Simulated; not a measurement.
Single points with r2SCAN, PAW, spin-restricted, at the geometries given.

**Question.** Which of them gave these results: no gap, pressure -2.2 GPa, largest force 0.00 eV/Å, largest positive Bader charge +0.85 e?
A.
LiZn (500 eV, 9×9×9 mesh on the cell that ran, as a rule the primitive one, gaussian 0.0362 eV)
Space group Fd-3m:1 (No. 227). a = 6.200 Å, b = 6.200 Å, c = 6.200 Å, α = 90.00°, β = 90.00°, γ = 90.00°
```json
{"atom": "Zn", "site": "8a", "symmetry": "-43m", "x": "0.5000", "y": "0.0000", "z": "0.5000"}
{"atom": "Li", "site": "8b", "symmetry": "-43m", "x": "0.0000", "y": "0.0000", "z": "0.5000"}
```
B.
Cu2SnHgS4 (500 eV, 5×5×5 mesh on the cell that ran, as a rule the primitive one, fermi-dirac 0.0197 eV)
Space group I-42m (No. 121). a = 5.657 Å, b = 5.657 Å, c = 10.869 Å, α = 90.00°, β = 90.00°, γ = 90.00°
```tsv
atom	site	symmetry	x	y	z
S	8i	..m	0.7679	0.7679	0.6321
Sn	2b	-42m	0.5000	0.5000	0.0000
Hg	2a	-42m	0.0000	0.0000	0.0000
Cu	4d	-4..	0.5000	0.0000	0.7500
```
C.
SrSeO3 (500 eV, 4×5×6 mesh on the cell that ran, as a rule the primitive one, tetrahedron)
```
Sr Se O
1.0
     6.66397    0.00000    0.00000
     0.00000    5.55303    0.00000
    -1.35267    0.00000    4.31136
Sr Se O
2 2 6
Direct
  0.70160 0.25000 0.34730
  0.29840 0.75000 0.65270
  0.15660 0.25000 0.06390
  0.84340 0.75000 0.93610
  0.10810 0.25000 0.67350
  0.89190 0.75000 0.32650
  0.32870 0.48550 0.17430
  0.67130 0.98550 0.82570
  0.67130 0.51450 0.82570
  0.32870 0.01450 0.17430
```

**Answer.** A. The others gave SrSeO3: gap 4.24 eV, -2.5 GPa; Cu2SnHgS4: gap 0.17 eV, 0.6 GPa.

Origins: SrSeO3, a database entry at a rescaled volume; LiZn, a database entry at a rescaled volume; Cu2SnHgS4, a known structure type with other elements, at an estimated volume. Caveats for one or more cells: empty levels are not fully converged; an odd or shifted mesh can miss the band edges, so this level's true gap may be smaller; no spin-orbit coupling, which can shift this gap by tenths of an eV.

Run times: 3 timed runs behind this (inputs of 4 to 10 atoms) took 37 s to 2.4 min of wall time each, on one thread (processor not recorded). The program was a development build.
